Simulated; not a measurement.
# NbB2 (P6/mmm): settings compared, part 2 of 2

Earlier steps stand in the parts before.

## Step 5: Relaxation of cell and atoms, revPBE+D4

File input.yaml:

```yaml
crystal:
  lattice:
    - [3.086, 0.0, 0.0]
    - [-1.543, 2.6725543961, 0.0]
    - [0.0, 0.0, 3.306]
  atoms:
    - { symbol: Nb, position: [0.0, 0.0, 0.0] }
    - { symbol: B, position: [0.6666666667, 0.3333333333, 0.5] }
    - { symbol: B, position: [0.3333333333, 0.6666666667, 0.5] }
hamiltonian:
  xc: revpbe
  pseudopotentials: { kind: paw }
  dispersion: d4
kpoints:
  mp_grid: { grid: [10, 10, 8] }
scf:
  occupations: { method: fermi_dirac, width: 0.05 }
output:
  forces: true
  stress: true
  write_density: true
  write_potential: true
  elf: true
  volumetric_format: npy
relax:
  f_tol: 0.01
  max_steps: 40
  cell: { stress_tol: 0.05 }
```

Potentials or basis: built-in PAW.

The run is started by

```
$ dft run input.yaml --threads 2 --pin off --max-ram 5632MiB --backend cpu --events-out ev --progress --plain --runs-dir out
```

Log:

```text
Warning: RAYON_NUM_THREADS=2 ignored (pool sized by the plan → 2); use --threads N
Engine: dft, x86_64-unknown-linux-gnu
Pseudopotentials: kind: paw
Pseudopotential: Nb, paw, valence charge 13, recommended cutoff 420 eV (normal), Nb.paw
Pseudopotential: B, paw, valence charge 3, recommended cutoff 420 eV (normal), B.paw
Functional definition: revPBE
  parameter kappa = 1.245
  parameter beta = 0.06672455060314922
  exchange = pbe_x(kappa = kappa, mu = beta*pi^2/3)
  correlation = pbe_c(beta = beta)
Crystal: 3 atoms, lattice volume = 27.266 Å³
Basis set: ecut = 420 eV, 551 PW (Γ), exchange–correlation on 48×48×48 points (8 copies of the dense FFT grid, shifted against one another)
Bands: 14, of which v1, the nominal top of the filled ones, is band 10 counted from 1 (9 counted from 0)
Symmetry: 24 space group operations
Space group: P6/mmm (ITA 191), of the structure as read, at distance tolerance 3.0e-5 Å
k-points: 70 of 800
Non-local potential: Nb, projectors of the file, l = 0: 3, l = 1: 2, l = 2: 2, l = 3: 1
Non-local potential: B, projectors of the file, l = 0: 2, l = 1: 2, l = 2: 1
PAW form: soft (Blöchl's): semilocal exchange-correlation on the pseudo side does not see the compensation charge
PAW frozen core: Nb, regenerated for the run's functional, and the local potential with it (the file was generated under x = pbe(κ = 0.804, μ = 0.2195149727645171), c = pbe(β = 0.06672455060314922))
PAW frozen core: B, regenerated for the run's functional, and the local potential with it (the file was generated under x = pbe(κ = 0.804, μ = 0.2195149727645171), c = pbe(β = 0.06672455060314922))
PAW one-centre angular grid: Nb, 590 points (default); XC on 64 Gauss nodes
PAW one-centre angular grid: B, 110 points (default); XC on 64 Gauss nodes
Initial density: superposition of atomic densities (neutral atoms: chi_scale 0, normalization atom), corrected by the library's trained network
Initial wavefunctions: pseudopotential atomic-orbital guess
Functional: x = revpbe(κ = 1.245, μ = 0.2195149727645171), c = pbe(β = 0.06672455060314922)
SCF iter   1: F=—  HF=-4874.900001 eV  |F-HF|=—  |Δ(HF+E_count)|=         —  Δρ=2.51e-3  dr2=1.48e-3  ethr=1.77e-3  ⟨swp⟩=5.8  Hψ=5280  notcnv=0
preconditioner: auto → none  [metal: Δε(μ)=0.072 eV  Ē_g=9.450 eV  σ=0.050 eV  W_gap=0.33  n_scr=8 (ndim 8)  ℏωp=23.6 eV  f_vac=0.000  D(μ)=1.28/eV (n_scr^D=8)  sad-step TF]
SCF iter   2: F=—  HF=-4874.899615 eV  |F-HF|=—  |Δ(HF+E_count)|=   3.86e-4  Δρ=1.57e-3  dr2=7.24e-4  ethr=7.78e-6  ⟨swp⟩=1.3  Hψ=1634  notcnv=0
SCF iter   3: F=—  HF=-4874.899467 eV  |F-HF|=—  |Δ(HF+E_count)|=   1.49e-4  Δρ=4.01e-4  dr2=2.78e-5  ethr=3.81e-6  ⟨swp⟩=2.0  Hψ=1314  notcnv=0
SCF iter   4: F=—  HF=-4874.899456 eV  |F-HF|=—  |Δ(HF+E_count)|=   1.06e-5  Δρ=1.04e-4  dr2=1.47e-6  ethr=1.46e-7  ⟨swp⟩=2.0  Hψ=1571  notcnv=0
[... 66 lines left out ...]
SCF converged after 8 iterations
Free energy (F): -4874.912187 eV
Harris-Foulkes:  -4874.912187 eV  (|F-HF|=9.09e-13)
Internal energy: -4874.902574 eV  (E = F + TS)
E sigma→0 (E₀):  -4874.907380 eV
Entropy (-TS):   -0.009613 eV (-3.204 meV/atom)
Fermi energy:    19.210391 eV
--- Per-component energies (eV) ---
  E_band       = -6.283034
  E_kinetic    = 500.896144
  E_local      = -685.446510  (includes V_loc(G=0)·N_el)
  E_nonlocal   = 139.525780
  E_hartree    = 222.531532
  E_xc         = -244.021816
  E_vxc        = -294.726925  (∫ρ·V_xc dr)
  E_paw        = -3236.709810  (= ΣΔE_a)
  E_vpaw       = -111.594590  (= ΣTr[D̂ρ^β])
  E_aug_tail   = 0.000003  (compensation charges beyond the density's cutoff)
  E_ewald      = -1569.400638
  E_disp       = -2.197556  (pairwise vdW)
  E_core_change = -0.079703  (= ΣΔE_core)
  E_smearing   = -0.009613  (= −TS)
  E_closure    = 0.000000  (closes the sum)
  Σ components = -4874.912187   (vs F -4874.912187, Δ=0.00e0)
--- Forces (eV/Å), atoms counted from 1 ---
  atom   1  Nb    -0.00000000    -0.00000000     0.00000000
  atom   2  B      0.00000000    -0.00000000    -0.00000000
  atom   3  B      0.00000000     0.00000000     0.00000000
  max |Σ_I F_I| component: 1.85e-17 eV/Å
--- Stress (GPa, compression-positive) ---
       -0.011759       0.000000       0.000000
        0.000000      -0.011759       0.000000
        0.000000       0.000000      -0.049324
  P = ⅓ Tr σ = -0.0243 GPa (-0.243 kbar)
--- Band table (eV; the first three rows and the last of 70) ---
  k-point 0: bands = ["-36.5001", "-12.6927", "-12.2376", "-12.2376", "4.6938", "14.6728", "14.6728", "14.8110", "16.1513", "20.5332", "20.5332", "22.5908", "22.5908", "23.4710"]
  k-point 1: bands = ["-36.4958", "-12.7591", "-12.2322", "-12.2322", "4.9604", "13.9637", "14.8567", "14.8567", "16.8921", "19.6141", "19.6141", "22.0097", "22.0097", "23.4579"]
  k-point 2: bands = ["-36.4854", "-12.9158", "-12.2192", "-12.2192", "5.6844", "12.5505", "15.4018", "15.4018", "18.1402", "18.3742", "18.3742", "20.6539", "20.6539", "23.4253"]
  k-point 69: bands = ["-36.3646", "-12.9122", "-12.7980", "-12.6516", "8.3627", "9.3185", "13.0154", "14.6548", "14.8047", "21.6104", "23.6627", "23.7574", "24.4208", "25.2293"]
--- Relaxed structure (4 steps of the walk, 4 accepted, 1 SCFs on fresh bases) ---
  F+E_penalty+E_count = -4874.91218695 eV   max|allowed force component| = 3.146e-16 eV/Å   (the final SCF, on the basis selected at the relaxed cell)
  cell:  # Å, volume = 26.7516 Å³
    - [3.0820340380890814, 1.0531575863260241e-33, 6.58223491453765e-34]
    - [-1.5410170190445407, 2.669119772313481, -8.71962025551105e-19]
    - [4.2308882619653426e-34, -1.0786334080571258e-18, 3.2519558979654732]
  atoms:
    - { symbol: Nb, position: [-3.063905743459e-35, 8.607556597645362e-35, -4.636507688359277e-69] }
    - { symbol: B, position: [0.6666666666666665, 0.33333333333333337, 0.49999999999999994] }
    - { symbol: B, position: [0.33333333333333337, 0.6666666666666667, 0.49999999999999994] }
```

Wall time 2.2 s (2 threads of AMD EPYC 9R45 (Zen 5), shared host); peak memory 0.38 GiB.

Results:

* Free energy: -4874.9122 eV
* Relaxed volume: 8.92 Å³/atom
* Relaxed cell: a = 3.082 Å, b = 3.082 Å, c = 3.252 Å, α = 90.00°, β = 90.00°, γ = 120.00°
* Space group after relaxing (to 0.05 Å): P6/mmm (No. 191)
* Energy gained by relaxing: 4.2 meV/atom
* Ionic steps: 5
* Pressure after relaxing: 0.0 GPa
* Band gap on the k mesh: none (metal or under the smearing width)

Step by step:
```tsv
step	energy change (eV)	largest force (eV/Å)	volume (Å³)
1	0.0000	0.0000	27.27
2	-0.0121	0.0000	26.61
3	-0.0133	0.0000	26.76
4	-0.0133	0.0000	26.75
5	-0.0127	0.0000	26.75
```

Final structure:
```
Nb B
1.0
     3.08203    0.00000    0.00000
    -1.54102    2.66912    0.00000
     0.00000    0.00000    3.25196
Nb B
1 2
Direct
  0.00000 0.00000 0.00000
  0.66667 0.33333 0.50000
  0.33333 0.66667 0.50000
```

Levels at points of the mesh, in eV from the Fermi level:
```
             k point  band 6  band 7  band 8  band 9  band 10  band 11  band 12  band 13
  (0.00, 0.00, 0.00)   -4.54   -4.54   -4.40   -3.06     1.32     1.32     3.38     3.38
 (0.00, 0.00, -0.50)   -8.74   -2.07   -2.07   -1.95    -1.95    -1.21    -1.21     0.93
 (0.00, -0.50, 0.00)   -9.93   -5.27   -4.62   -4.35     0.37     1.83     2.59     3.26
(0.00, -0.50, -0.50)   -8.24   -6.49   -5.98   -3.44     2.40     3.01     3.60     5.32
```

Caveat: the plane-wave basis is chosen anew once the cell has moved, so the energies of steps on either side of that aren't comparable; pairwise dispersion overbinds metals, which lowers pressure and volume; the PAW data sets come from PBE, with cores solved anew for the run's functional, which leaves a small shift of forces and pressure.

## Step 6: Relaxation of cell and atoms, BLYP+D3(BJ)

input.yaml: that of step 5 with these lines changed.

```diff
@@ -10,5 +10,5 @@
 hamiltonian:
-  xc: revpbe
+  xc: blyp
   pseudopotentials: { kind: paw }
-  dispersion: d4
+  dispersion: d3bj
 kpoints:
@@ -20,6 +20,2 @@
   stress: true
-  write_density: true
-  write_potential: true
-  elf: true
-  volumetric_format: npy
 relax:
```

Potentials or basis: built-in PAW.

The run is started by

```
$ dft run input.yaml --threads 2 --pin off --max-ram 5632MiB --backend cpu --events-out ev --progress --plain --runs-dir out
```

Log:

```text
Warning: RAYON_NUM_THREADS=2 ignored (pool sized by the plan → 2); use --threads N
[... 4 set-up lines as earlier in the session ...]
Functional definition: BLYP
  parameter beta = 0.0042
  parameter a = 0.04918
  parameter b = 0.132
  parameter c = 0.2533
  parameter d = 0.349
  exchange = b88_x(beta = beta)
  correlation = lyp_c(a = a, b = b, c = c, d = d)
Crystal: 3 atoms, lattice volume = 27.266 Å³
Basis set: ecut = 420 eV, 551 PW (Γ), exchange–correlation on 48×48×48 points (8 copies of the dense FFT grid, shifted against one another)
Bands: 14, of which v1, the nominal top of the filled ones, is band 10 counted from 1 (9 counted from 0)
[... 2 set-up lines as earlier in the session ...]
k-points: 70 of 800
[... 9 set-up lines as earlier in the session ...]
Functional: x = b88, c = lyp
SCF iter   1: F=—  HF=-4882.429381 eV  |F-HF|=—  |Δ(HF+E_count)|=         —  Δρ=1.24e-2  dr2=4.78e-2  ethr=1.77e-3  ⟨swp⟩=5.8  Hψ=5282  notcnv=0
preconditioner: auto → none  [metal: Δε(μ)=0.028 eV  Ē_g=9.354 eV  σ=0.050 eV  W_gap=0.14  n_scr=8 (ndim 8)  ℏωp=23.6 eV  f_vac=0.000  D(μ)=1.18/eV (n_scr^D=8)  sad-step TF]
SCF iter   2: F=—  HF=-4882.420009 eV  |F-HF|=—  |Δ(HF+E_count)|=   9.37e-3  Δρ=8.00e-3  dr2=2.25e-2  ethr=2.51e-4  ⟨swp⟩=2.0  Hψ=1812  notcnv=0  defer=11
SCF iter   3: F=—  HF=-4882.413283 eV  |F-HF|=—  |Δ(HF+E_count)|=   6.73e-3  Δρ=5.18e-4  dr2=3.81e-5  ethr=1.18e-4  ⟨swp⟩=2.1  Hψ=1630  notcnv=0  defer=11
SCF iter   4: F=—  HF=-4882.413290 eV  |F-HF|=—  |Δ(HF+E_count)|=   6.93e-6  Δρ=1.52e-4  dr2=5.89e-6  ethr=2.00e-7  ⟨swp⟩=2.0  Hψ=1608  notcnv=0  defer=11
SCF iter   5: F=—  HF=-4882.413291 eV  |F-HF|=—  |Δ(HF+E_count)|=   1.23e-6  Δρ=2.45e-5  dr2=1.03e-7  ethr=3.10e-8  ⟨swp⟩=2.3  Hψ=1424  notcnv=0  defer=11
SCF iter   6: F=-4882.413291 eV  HF=-4882.413291 eV  |F-HF|=3.12e-9  |Δ(HF+E_count)|=   5.91e-8  Δρ=5.86e-6  dr2=3.70e-9  ethr=5.26e-10  ⟨swp⟩=4.0  Hψ=2995  notcnv=0
SCF 1 converged in 6 iterations: F = -4882.413291 eV  dr2 = 3.70e-9
relax step   1: F+E_penalty+E_count = -4882.41329134 eV  Δ(F+E_penalty+E_count) = +0.000e0 eV  max|allowed force component| = 2.961e-16 eV/Å  Δτ_max = 0.0000 Å  P = -3.427 GPa  Ω = 27.266 Å³  (6 SCF iters, dr2 threshold 1.00e-7 eV, accepted)
Crystal: 3 atoms, lattice volume = 27.014 Å³
[... 2 set-up lines as earlier in the session ...]
iter 1 solved again at ethr=1.91e-5 eV; its pass at ethr=3.10e-3 eV (dr2=3.64e-3 eV) is discarded
SCF iter   1: F=—  HF=-4882.423109 eV  |F-HF|=—  |Δ(HF+E_count)|=         —  Δρ=3.04e-3  dr2=3.55e-3  ethr=1.91e-5  ⟨swp⟩=1.4  Hψ=6104  notcnv=0
preconditioner: auto → none  [metal: Δε(μ)=0.012 eV  Ē_g=9.406 eV  σ=0.050 eV  W_gap=0.06  n_scr=8 (ndim 8)  ℏωp=23.7 eV  f_vac=0.000  D(μ)=1.19/eV (n_scr^D=8)]
[... 34 lines left out ...]
SCF 4 converged in 6 iterations: F = -4882.422941 eV  dr2 = 8.95e-14
relax step   4: F+E_penalty+E_count = -4882.42294129 eV  Δ(F+E_penalty+E_count) = +7.485e-6 eV  max|allowed force component| = 2.344e-16 eV/Å  Δτ_max = 0.0000 Å  P = -0.004 GPa  Ω = 26.989 Å³  energy of the carried Pulay correction = +4.351e-4 eV  (6 SCF iters, dr2 threshold 1.75e-8 eV, accepted)
Initial wavefunctions: pseudopotential atomic-orbital guess (no wavefunctions were taken with the density)
iter 1 solved again at ethr=4.09e-8 eV; its pass at ethr=3.10e-3 eV (dr2=7.77e-6 eV) is discarded
SCF iter   1: F=—  HF=-4882.422559 eV  |F-HF|=—  |Δ(HF+E_count)|=         —  Δρ=6.07e-5  dr2=9.55e-8  ethr=4.09e-8  ⟨swp⟩=2.9  Hψ=7761  notcnv=0
preconditioner: auto → none  [metal: Δε(μ)=0.024 eV  Ē_g=9.402 eV  σ=0.050 eV  W_gap=0.12  n_scr=8 (ndim 8)  ℏωp=23.7 eV  f_vac=0.000  D(μ)=1.14/eV (n_scr^D=8)]
SCF iter   2: F=—  HF=-4882.422550 eV  |F-HF|=—  |Δ(HF+E_count)|=   9.69e-6  Δρ=3.18e-5  dr2=2.61e-8  ethr=5.03e-10  ⟨swp⟩=2.0  Hψ=1369  notcnv=0
SCF iter   3: F=—  HF=-4882.422550 eV  |F-HF|=—  |Δ(HF+E_count)|=   4.84e-7  Δρ=1.43e-6  dr2=1.53e-10  ethr=1.37e-10  ⟨swp⟩=2.0  Hψ=1373  notcnv=0
iter 4 did not close the SCF: its close was put off for the readings that it lacked (scf_convergence_deferred on its scf_iter line)
SCF iter   4: F=-4882.422550 eV  HF=-4882.422550 eV  |F-HF|=2.91e-11  |Δ(HF+E_count)|=  4.15e-10  Δρ=2.74e-7  dr2=4.79e-12  ethr=1.00e-12  ⟨swp⟩=2.4  Hψ=1595  notcnv=0
iter 5 did not close the SCF: its close was put off for the readings that it lacked (scf_convergence_deferred on its scf_iter line)
SCF iter   5: F=-4882.422550 eV  HF=-4882.422550 eV  |F-HF|=0.00e0  |Δ(HF+E_count)|=  2.82e-11  Δρ=5.99e-8  dr2=3.44e-13  ethr=1.00e-12  ⟨swp⟩=1.0  Hψ=980  notcnv=0
iter 6 did not close the SCF: its close was put off for the readings that it lacked (scf_convergence_deferred on its scf_iter line)
SCF iter   6: F=-4882.422550 eV  HF=-4882.422550 eV  |F-HF|=9.09e-13  |Δ(HF+E_count)|=    0.00e0  Δρ=5.38e-9  dr2=7.21e-15  ethr=1.00e-12  ⟨swp⟩=1.0  Hψ=980  notcnv=0
iter 7 did not close the SCF: its close was put off for the readings that it lacked (scf_convergence_deferred on its scf_iter line)
SCF iter   7: F=-4882.422550 eV  HF=-4882.422550 eV  |F-HF|=2.73e-12  |Δ(HF+E_count)|=  9.09e-13  Δρ=1.40e-9  dr2=2.09e-16  ethr=1.00e-12  ⟨swp⟩=1.0  Hψ=980  notcnv=0
SCF iter   8: F=-4882.422550 eV  HF=-4882.422550 eV  |F-HF|=9.09e-13  |Δ(HF+E_count)|=  9.09e-13  Δρ=2.60e-10  dr2=1.49e-17  ethr=1.00e-12  ⟨swp⟩=2.0  Hψ=2519  notcnv=0
SCF 5 converged in 8 iterations: F = -4882.422550 eV  dr2 = 1.49e-17
relax step   5: F+E_penalty+E_count = -4882.42255001 eV  Δ(F+E_penalty+E_count) = +3.913e-4 eV  max|allowed force component| = 1.604e-16 eV/Å  Δτ_max = 0.0000 Å  P = -0.019 GPa  Ω = 26.989 Å³  stress off target by 3.44e-2 GPa  SCF on the basis re-selected at this cell (its energy is not comparable with the rows above)  (8 SCF iters)
basis re-selected at this cell: Δ(F+E_penalty+E_count) = +3.913e-4 eV, ΔP = -0.015 GPa vs the last step (what re-selecting the basis moved, of the pressure what is left beyond the Pulay correction that the steps carried, after the strain that the cell walked since its last selection, with what the two solves' SCF thresholds leave and, on support functions, any second-order correction that the steps lacked; it is no measure of the basis error at this ecutwfc). This SCF's stress stands 3.44e-2 GPa from its target on what of the cell is left free (relax.cell.stress_tol is 5.00e-2 GPa) and its largest allowed force component is 1.60e-16 eV/Å (relax.f_tol is 1.00e-2 eV/Å): within both
SCF converged after 8 iterations
Free energy (F): -4882.422550 eV
Harris-Foulkes:  -4882.422550 eV  (|F-HF|=9.09e-13)
Internal energy: -4882.413334 eV  (E = F + TS)
E sigma→0 (E₀):  -4882.417942 eV
Entropy (-TS):   -0.009216 eV (-3.072 meV/atom)
Fermi energy:    19.353312 eV
--- Per-component energies (eV) ---
  E_band       = -2.132478
  E_kinetic    = 502.572829
  E_local      = -697.561640  (includes V_loc(G=0)·N_el)
  E_nonlocal   = 142.859032
  E_hartree    = 225.273811
  E_xc         = -238.130587
  E_vxc        = -287.224037  (∫ρ·V_xc dr)
  E_paw        = -3249.840690  (= ΣΔE_a)
  E_vpaw       = -113.326289  (= ΣTr[D̂ρ^β])
  E_aug_tail   = 0.000006  (compensation charges beyond the density's cutoff)
  E_ewald      = -1564.555808
  E_disp       = -3.118619  (pairwise vdW)
  E_core_change = 0.088332  (= ΣΔE_core)
  E_smearing   = -0.009216  (= −TS)
  E_closure    = 0.000000  (closes the sum)
  Σ components = -4882.422550   (vs F -4882.422550, Δ=0.00e0)
--- Forces (eV/Å), atoms counted from 1 ---
  atom   1  Nb    -0.00000000     0.00000000     0.00000000
  atom   2  B      0.00000000     0.00000000     0.00000000
  atom   3  B     -0.00000000    -0.00000000    -0.00000000
  max |Σ_I F_I| component: 1.85e-17 eV/Å
--- Stress (GPa, compression-positive) ---
       -0.034362       0.000000       0.000000
        0.000000      -0.034362      -0.000000
        0.000000      -0.000000       0.012571
  P = ⅓ Tr σ = -0.0187 GPa (-0.187 kbar)
--- Relaxed structure (4 steps of the walk, 4 accepted, 1 SCFs on fresh bases) ---
  F+E_penalty+E_count = -4882.42255001 eV   max|allowed force component| = 1.604e-16 eV/Å   (the final SCF, on the basis selected at the relaxed cell)
  cell:  # Å, volume = 26.9888 Å³
    - [3.0542797234928156, 2.1063151726520483e-33, 1.0531575863260241e-33]
    - [-1.5271398617464078, 2.6450838308084896, 1.0457099571955761e-20]
    - [9.872072611252465e-34, 1.2935628638831202e-20, 3.3406806880781423]
  atoms:
    - { symbol: Nb, position: [2.1553531595580388e-35, 1.5013180112172079e-36, 0.0] }
    - { symbol: B, position: [0.6666666666666666, 0.3333333333333333, 0.5] }
    - { symbol: B, position: [0.3333333333333333, 0.6666666666666666, 0.5] }
```

Wall time 1.4 s (2 threads of AMD EPYC 9R45 (Zen 5), shared host); peak memory 0.37 GiB.

Results:

| Item | Value |
| --- | --- |
| Free energy | -4882.4226 eV |
| Relaxed volume | 9.00 Å³/atom |
| Relaxed cell | a = 3.054 Å, b = 3.054 Å, c = 3.341 Å, α = 90.00°, β = 90.00°, γ = 120.00° |
| Space group after relaxing (to 0.05 Å) | P6/mmm (No. 191) |
| Energy gained by relaxing | 3.1 meV/atom |
| Ionic steps | 5 |
| Pressure after relaxing | 0.0 GPa |

The path:
```tsv
step	energy change (eV)	largest force (eV/Å)	volume (Å³)
1	0.0000	0.0000	27.27
2	-0.0089	0.0000	27.01
3	-0.0097	0.0000	26.98
4	-0.0096	0.0000	26.99
5	-0.0093	0.0000	26.99
```

Final structure:
```cif
data_structure
_symmetry_space_group_name_H-M 'P 1'
_symmetry_Int_Tables_number 1
_cell_length_a 3.0543
_cell_length_b 3.0543
_cell_length_c 3.3407
_cell_angle_alpha 90.000
_cell_angle_beta 90.000
_cell_angle_gamma 120.000
_cell_volume 26.99
loop_
_atom_site_label
_atom_site_type_symbol
_atom_site_fract_x
_atom_site_fract_y
_atom_site_fract_z
_atom_site_occupancy
Nb1 Nb 0.00000 0.00000 0.00000 1
B1 B 0.66667 0.33333 0.50000 1
B2 B 0.33333 0.66667 0.50000 1
```

Caveat: the plane-wave basis is chosen anew once the cell has moved, so the energies of steps on either side of that aren't comparable; the PAW data sets come from PBE, with cores solved anew for the run's functional, which leaves a small shift of forces and pressure.

## Step 7: The runs side by side

| level | pressure (GPa) | relaxed volume (Å³/atom) |
| --- | --- | --- |
| RPBE+D3(BJ) | 0.0 | 8.18 |
| RPBE+D4 | 0.0 | 8.91 |
| revPBE+D3(BJ) | 0.0 | 8.89 |
| revPBE+D4 | 0.0 | 8.92 |
| BLYP+D3(BJ) | 0.0 | 9.00 |

Alike in all rows: task relaxation of cell and atoms; potentials or basis built-in PAW; no spin polarisation; cell relaxed; k mesh 10 × 10 × 8; cutoff (eV) 420; smearing fermi-dirac 0.05 eV.

Caveats: the plane-wave basis is chosen anew once the cell has moved, so the energies of steps on either side of that aren't comparable; the PAW data sets come from PBE, with cores solved anew for the run's functional, which leaves a small shift of forces and pressure; pairwise dispersion overbinds metals, which lowers pressure and volume (some runs).

Total energies depend on the potentials used, so only differences within one code and one set of settings carry meaning.
